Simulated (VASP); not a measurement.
VO2: single point with PBE

Crystal: VO2.

```
V O
1.0
     4.47875    0.00000    0.00000
     0.00000    4.52951    0.00000
     0.00000    0.00000    3.03751
V O
2 4
Cartesian
  2.2394 2.2648 0.0000
  0.0000 0.0000 1.5188
  3.5394 0.8682 0.0000
  0.9393 3.6613 0.0000
  3.1787 3.1329 1.5188
  1.3000 1.3966 1.5188
```

The cell is a database's computed one.

```json
{
  "Program": "VASP 6.6.1",
  "Task": "single point",
  "Functional": "PBE",
  "Potentials or basis": "VASP PAW PBE potentials, release 64 (V_sv, O)",
  "Cutoff": "520 eV",
  "k mesh": "6 × 6 × 9",
  "Occupations": "fermi-dirac, width 0.05 eV",
  "Spin": "collinear spin, ferromagnetic start",
  "Starting moments": "[3.5, 3.5, 0.0, 0.0, 0.0, 0.0] μB",
  "Further INCAR settings": "ALGO = Normal; EDIFF = 1e-06"
}
```

* Pressure: -7.7 GPa
* Largest force: 0.272 eV/Å
* Band gap on the k mesh: none (metal or under the smearing width)
* Net moment: 2.00 μB per cell
* Site moments: V +1.08; O -0.07 μB
* Valence electrons inside the program's atomic spheres: V 11.40; O 5.03

Forces in eV/Å, atoms in the order of the input:
```
V    0.000  0.000  0.000
V    0.000  0.000  0.000
O    0.242 -0.126  0.000
O   -0.242  0.126  0.000
O   -0.242 -0.126  0.000
O    0.242  0.126  0.000
```

Stress tensor (GPa, compression positive):
```
 -2.13   0.00   0.00
  0.00  -1.43   0.00
  0.00   0.00 -19.45
```

Levels at points of the mesh, in eV from the Fermi level:
Spin up:
```tsv
k point	band 24	band 25	band 26	band 27	band 28	band 29
(0.00, 0.00, 0.00)	-1.10	-0.75	-0.50	-0.35	-0.34	-0.31
(0.50, 0.00, 0.00)	-1.75	-0.15	-0.15	0.39	0.39	0.94
(0.00, 0.50, 0.00)	-1.85	-0.16	-0.16	0.40	0.40	0.93
(0.50, 0.50, 0.00)	-2.39	-0.74	-0.74	-0.30	-0.30	1.34
```
Spin down:
```
           k point  band 20  band 21  band 22  band 23  band 24  band 25  band 26  band 27  band 28  band 29
(0.00, 0.00, 0.00)    -3.67    -2.06    -1.68    -1.66    -1.25     0.62     0.74     0.80     0.85     0.89
(0.50, 0.00, 0.00)    -4.38    -3.19    -3.19    -1.89    -1.89     1.17     1.17     1.51     1.51     1.87
(0.00, 0.50, 0.00)    -4.35    -3.23    -3.23    -1.99    -1.99     1.16     1.16     1.52     1.52     1.86
(0.50, 0.50, 0.00)    -3.30    -2.83    -2.83    -2.45    -2.45     0.60     0.60     0.90     0.90     2.14
```

Wall time 5 min on 1 thread of Intel(R) Xeon(R) Platinum 8559C (Emerald Rapids), on a shared host, peak memory 0.35 GiB.

Caveat: semilocal functionals often make such compounds metallic where correlation or magnetic order opens a gap, which also shifts bond lengths. With open d or f shells a metallic result of PBE can be an artefact of self-interaction; +U or a hybrid may open a gap.
